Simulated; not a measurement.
## MgZn2O3: what symmetry allows forces and stress to be

```xyz
6
Lattice="3.0599 0.0000 0.0000 -1.5299 2.5986 0.0023 0.0000 0.0065 7.3909" Properties=species:S:1:pos:R:3 pbc="T T T"
Mg    0.0000   -0.0229   -0.0240
Zn    0.0000    1.7252    4.9773
Zn    1.5299    0.8567    2.5033
O     0.0000    1.7368    1.1411
O     1.5299    0.8777    6.2740
O     0.0000    0.0398    3.6101
```

All numbers below come from an electronic-structure code, DFT PBE, scalar-relativistic, plane waves, PAW.

Cutoff 420 eV; k points 12×12×4 on the computed 6-atom cell (Γ-centred); Gaussian smearing, width 0.02 eV; no spin polarisation.

This distorted cell has space group Cm, with 2 operations.

Problem. Without a calculation: in which directions can each atom feel a force?

Solution. A force must be left unchanged by every operation that keeps its atom in place, so it lies in the space that those operations leave fixed. Atoms that the group maps onto each other feel forces of one size.
| atom | site symmetry | operations at the site | equivalent to atom | allowed force (Cartesian) |
| --- | --- | --- | --- | --- |
| Mg1 | m | 2 | 1 | in the plane normal to (1.00, 0.00, 0.00) |
| Zn2 | m | 2 | 2 | in the plane normal to (1.00, 0.00, 0.00) |
| Zn3 | m | 2 | 3 | in the plane normal to (1.00, 0.00, 0.00) |
| O4 | m | 2 | 4 | in the plane normal to (1.00, 0.00, 0.00) |
| O5 | m | 2 | 5 | in the plane normal to (1.00, 0.00, 0.00) |
| O6 | m | 2 | 6 | in the plane normal to (1.00, 0.00, 0.00) |

That leaves 12 independent force components of 18, tied by 2 conditions that the forces sum to zero, so 10 remain. A relaxation in this cell that keeps the symmetry moves the atoms in these directions alone.

Problem. And the stress tensor?

Solution. It must be invariant under the point group, which leaves 4 independent components: xz, xy vanish.

Problem. Do the computed values obey this?

Solution. Yes. Forces (eV/Å):
```
Mg1  0.000  0.214  1.229
Zn2  0.000  0.034 -0.164
Zn3  0.000  0.076 -1.402
O4   0.000 -0.053  0.470
O5   0.000 -0.169 -1.481
O6   0.000 -0.102  1.349
```

Stress (GPa, compression positive, xx yy zz yz xz xy): 2.44 5.51 3.40 -0.70 0.00 0.00. The program imposes the same operations on density, forces and stress, so this confirms the analysis and is no independent test of the calculation.

Cost: the PBE single point behind this (6 atoms in its input) took 34 s (wall time) on one thread (processor not recorded). The program was a development build.
